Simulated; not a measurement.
**A plane-wave run on PaO₂**

input.yaml

```yaml
crystal:
  lattice:
    - [0.0, 2.742238, 2.742238]
    - [2.742238, 0.0, 2.742238]
    - [2.742238, 2.742238, 0.0]
  atoms:
    - { symbol: Pa, position: [0.0, 0.0, 0.0] }
    - { symbol: O, position: [0.25, 0.25, 0.25] }
    - { symbol: O, position: [0.75, 0.75, 0.75] }
  symmetry: { tolerance: 0.0003 }
kpoints:
  mp_grid: { grid: [11, 11, 11], shift: [0, 0, 0] }
  band_path:
    path:
      - [0.0, 0.0, 0.0]
      - [0.5, 0.0, 0.5]
      - [0.625, 0.25, 0.625]
      - [0.375, 0.375, 0.75]
      - [0.0, 0.0, 0.0]
      - [0.5, 0.5, 0.5]
      - [0.5, 0.25, 0.75]
      - [0.5, 0.0, 0.5]
    npoints: 8
magnetization:
  spin_polarized: false
scf:
  occupations: { method: fermi_dirac, width: 0.0155 }
  lower_state_search: "off"
  max_iter: 200
hamiltonian:
  pseudopotentials: { kind: paw }
  xc: pbe
basis:
  ecutwfc: 420
  fft_grid_basis: typed
output:
  forces: true
  stress: true
  eigenvalues: true
  bader: true
  populations: true
  elf: true
  write_potential: true
  volumetric_format: npy
  dos:
    e_range: [-12, 8]
    de: 0.05
    projected: { site_lists: { O: [O], Pa: [Pa] } }
checkpoint:
  read: saved_state
```

The saved state is an earlier solution for the same cell, perhaps on another mesh. 

Parts of the output:

```
band count auto-derived: 22 (N_el = 25.0; filled up to band 13; 17 by the electrons, moments and atoms)
Pseudopotentials: kind: paw
Pseudopotential: Pa, paw, valence charge 13, recommended cutoff 420 eV (normal), Pa.paw
Pseudopotential: O, paw, valence charge 6, recommended cutoff 420 eV (normal), O.paw
Functional definition: PBE
  exchange = pbe_x(kappa = kappa, mu = beta*pi^2/3)
  correlation = pbe_c(beta = beta)
Crystal: 3 atoms, lattice volume = 41.243 Å³
Basis set: ecut = 420 eV, 821 PW (Γ), exchange–correlation on 54×54×54 points (8 copies of the dense FFT grid, shifted against one another)
Bands: 22, of which v1, the nominal top of the filled ones, is band 13 counted from 1 (12 counted from 0)
Symmetry: 48 space group operations
Space group: Fm-3m (ITA 225), of the structure as read, at distance tolerance 1.0e-3 Å
k-points: 56 of 1331
Initial density: read from a saved state, or passed on in memory by an earlier SCF of this step, an earlier step, the calling program or the single point that the run made first
Functional: x = pbe(κ = 0.804, μ = 0.2195), c = pbe(β = 0.0667)
SCF iter   1: F=—  Δρ=1.58e-3  dr2=3.04e-4
SCF iter   2: F=—  Δρ=8.51e-4  dr2=1.05e-4
SCF iter   3: F=—  Δρ=4.86e-5  dr2=6.54e-7
SCF iter   4: F=—  Δρ=1.37e-5  dr2=4.69e-8
SCF iter   5: F=-14788.4052 eV  Δρ=2.97e-6  dr2=3.54e-9
SCF iter   6: F=-14788.4052 eV  Δρ=7.86e-7  dr2=4.73e-10
Free energy (F): -14788.4052 eV
Harris-Foulkes:  -14788.4052 eV  (|F-HF|=1.09e-11)
Internal energy: -14788.4028 eV  (E = F + TS)
E sigma→0 (E₀):  -14788.4040 eV
Entropy (-TS):   -0.0023 eV (-0.780 meV/atom)
Fermi energy:    16.1423 eV
--- Per-component energies (eV) ---
  E_band       = 53.0192
  E_kinetic    = 599.9552
  E_local      = -973.5847  (includes V_loc(G=0)·N_el)
  E_nonlocal   = 288.2372
  E_hartree    = 340.3900
  E_xc         = -383.2042
  E_vxc        = -367.1607  (∫ρ·V_xc dr)
  E_paw        = -12778.2009  (= ΣΔE_a)
  E_vpaw       = -175.2132  (= ΣTr[D̂ρ^β])
  E_aug_tail   = 0.0049  (compensation charges beyond the density's cutoff)
  E_ewald      = -1882.0002
  E_smearing   = -0.0023  (= −TS)
--- Stress (GPa, compression-positive) ---
       -3.1950       0.0000       0.0000
        0.0000      -3.1950       0.0000
        0.0000       0.0000      -3.1950
  P = ⅓ Tr σ = -3.1950 GPa (-31.950 kbar)
--- Löwdin populations: 3 sites ---
  site symbol       q [e]
     0     Pa     12.1635
     1      O      6.3855
     2      O      6.3855
  spilling = 0.0026 (of n_electrons = 25.0000)
--- Bader charges: 3 sites ---
  site symbol  charge [e]  shift [e]
     0     Pa      2.6034     0.0001
     1      O     -1.3017     0.0000
     2      O     -1.3017     0.0000
```

Origin: a database entry at a rescaled volume. Caveats: many states at the Fermi level without spin polarisation, so a magnetic state may lie lower.

Run time: the run behind this (3 atoms in its input) took 21 s (wall time) on one thread (processor not recorded). The program was a development build.
